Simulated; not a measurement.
# Calculated ³³S nuclear quadrupole resonance for SnPS₃

Cell: a Materials Project structure (computed, not necessarily an observed phase).

```cif
data_SnPS3
_symmetry_space_group_name_H-M 'P2_1/c'
_symmetry_Int_Tables_number 14
_cell_length_a 6.6306
_cell_length_b 7.7314
_cell_length_c 11.4074
_cell_angle_alpha 90.000
_cell_angle_beta 124.059
_cell_angle_gamma 90.000
loop_
_atom_site_label
_atom_site_type_symbol
_atom_site_symmetry_multiplicity
_atom_site_Wyckoff_symbol
_atom_site_fract_x
_atom_site_fract_y
_atom_site_fract_z
Sn Sn 4 e 0.2615 0.6418 0.2234
P P 4 e 0.6277 0.6041 0.0712
S9 S 4 e 0.8627 0.4970 0.2644
S13 S 4 e 0.7943 0.6843 0.9740
S17 S 4 e 0.4115 0.7965 0.0636
```

One atom of each set is listed.

All values are calculated (DFT, PBE, plane waves and PAW, scalar-relativistic, 420 eV cutoff, Γ-centred 6×4×4 k-points, Fermi–Dirac smearing 0.05 eV), not measured.

³³S: I = 3/2, Q = -69.40 mb (year-2017 value). Static lattice, zero field.

Q: Predict the zero-field ³³S lines of each site.

A: For I = 3/2 there is one line, ν = (|C_Q|/2)(1 + η²/3)^½.

```json
{"site": "S9", "atoms": "4", "V_zz (10²¹ V/m²)": "17.19", "C_Q (MHz)": "-28.9", "η": "0.56", "line frequencies (MHz)": "15.2"}
{"site": "S13", "atoms": "4", "V_zz (10²¹ V/m²)": "15.93", "C_Q (MHz)": "-26.7", "η": "0.55", "line frequencies (MHz)": "14.0"}
{"site": "S17", "atoms": "4", "V_zz (10²¹ V/m²)": "16.48", "C_Q (MHz)": "-27.7", "η": "0.45", "line frequencies (MHz)": "14.3"}
```

At S9, S13 and S17 V_zz points along its bond to P (within 4°) in each case.

Run time: the run behind this (20 atoms in its input) took 2.5 min of wall time on one thread of Arm Neoverse V2, with a peak memory of 1.5 GiB. Launch command: `dft run input.yaml --threads 1 --pin off --max-ram 3072MiB --backend cpu --events-out ev --progress --plain --runs-dir out`. The host was shared, and the program was a development build.
